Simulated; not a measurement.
# Sc6FeTe2 at several levels of theory

One geometry, relaxed with PBE, and single points on it; plane waves with PAW potentials, scalar-relativistic unless the row names spin-orbit coupling. No spin polarisation. Meshes are on the primitive cell of 9 atoms. Gaps are the least over mesh and band path; pressure is positive in compression. Smearing is Gaussian, 0.10 eV.

```
Sc Fe Te
1.0
     7.72007    0.00000    0.00000
    -3.86004    6.68578    0.00000
     0.00000    0.00000    3.79748
Sc Fe Te
6 1 2
Cartesian
  1.7970 0.0000 1.8987
  2.9616 5.1296 1.8987
  -0.8985 1.5562 1.8987
  4.7566 0.0000 0.0000
  1.4817 2.5664 0.0000
  -2.3783 4.1194 0.0000
  0.0000 0.0000 0.0000
  0.0000 4.4572 1.8987
  3.8600 2.2286 1.8987
```

| level | cutoff (eV) | k mesh | gap (eV) | pressure (GPa) | rough cost with bands (core-min) |
| --- | --- | --- | --- | --- | --- |
| PBE | 420 | 6×6×10 | 0 | 0.0 | 6 |

Problem. What does LDA give on the same cell?

Solution.
| level | cutoff (eV) | k mesh | gap (eV) | pressure (GPa) | rough cost with bands (core-min) |
| --- | --- | --- | --- | --- | --- |
| LDA | 420 | 6×6×10 | 0 | -6.0 | 6 |

Spin-orbit coupling is left out except in a row that names it, which matters for the bands of heavy elements. Spin polarisation was left out, and a magnetic state may lie lower.

Hardware for the timed runs behind this: 2 threads of Arm Neoverse V2. The hosts were shared with other jobs. The program was a development build.
